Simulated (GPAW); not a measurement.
The system is PtS.

```
Pt S
1.0
     3.49446    0.00000    0.00000
     0.00000    3.49446    0.00000
     0.00000    0.00000    6.11629
Pt S
2 2
Direct
  0.00000 0.50000 0.00000
  0.50000 0.00000 0.50000
  0.00000 0.00000 0.25000
  0.00000 0.00000 0.75000
```

The cell comes from a database or a generator and needn't be the stable form of this composition.

Base run:

| Quantity | Value |
| --- | --- |
| Program | GPAW 26.7.0 |
| Functional | PBEsol |
| Potentials or basis | PAW data sets generated in the run's folder for this functional |
| Cutoff | 600 eV |
| Basis | pw |
| k mesh | 8 × 8 × 5 |
| Occupations | fermi-dirac, width 0.05 eV |
| Spin | no spin polarisation |

Its results: band gap on the k mesh 0.34 eV, direct; pressure -2.8 GPa.

The run is repeated on the same cell with these changes: spin from no spin polarisation to spin-orbit coupling, no magnetisation. What comes out?

Band gap on the k mesh 0.27 eV, direct; pressure -2.8 GPa.

Spin-orbit coupling splits the band edges, which narrows the gap.

Caveats: spin-orbit coupling is left out, which moves the levels of the heavy elements (some runs); spin-orbit coupling was added after a scalar SCF, so levels and gaps hold it while energy, forces, pressure and moments don't (some runs); this program's spin-orbit splittings come out too wide for heavy elements (some runs).

Of two timed runs behind this (PBEsol band structure; inputs of 4 atoms), the shorter took 5.8 min of wall time and the longer 6.6 min, on one thread of Intel Xeon at 2.5 GHz (Skylake/Cascade Lake). The hosts were shared, so the times are rough.
